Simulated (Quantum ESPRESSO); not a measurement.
The system is NbC (Niobocarbide).

```xyz
2
Lattice="0.0000 2.2346 2.2346 2.2346 0.0000 2.2346 2.2346 2.2346 0.0000" Properties=species:S:1:pos:R:3 pbc="T T T"
Nb    0.0000    0.0000    0.0000
C     2.2346    2.2346    2.2346
```

Base run:

* Program: Quantum ESPRESSO 7.5
* Functional: RPBE
* Potentials or basis: SG15 PBE 1.2
* Cutoff: 1197 eV
* Density cutoff: 4789 eV
* k mesh: 10 × 10 × 10
* Occupations: fermi-dirac, width 0.05 eV
* Spin: no spin polarisation

Its results: band gap on the k mesh none (metal or under the smearing width); pressure 5.9 GPa.

Question: After a change of settings the same cell gave: band gap on the k mesh none (metal or under the smearing width); pressure 17.5 GPa. Which change was it?
A. functional from RPBE to TPSS; k mesh from 10 × 10 × 10 to 8 × 8 × 8
B. functional from RPBE to EV93PW91
C. functional from RPBE to optB88-vdW
D. functional from RPBE to PBEsol

Answer: B.

Caveats: the potentials were made for another functional, which shifts forces and pressure; the potentials were made for a functional far from this one (some runs).

Runs at the PBE level aren't shown here.

Cost: 9 timed runs behind this (inputs of 2 atoms) took 36 s to 6.1 min of wall time each (median 44 s), on one thread of Arm Neoverse V2. For example: PBEsol band structure, 37 s; RPBE band structure, 40 s; optB88-vdW band structure, 2.5 min; TPSS band structure, 6.1 min. Each time covers all that its run computed. The hosts were shared, so the times are rough.
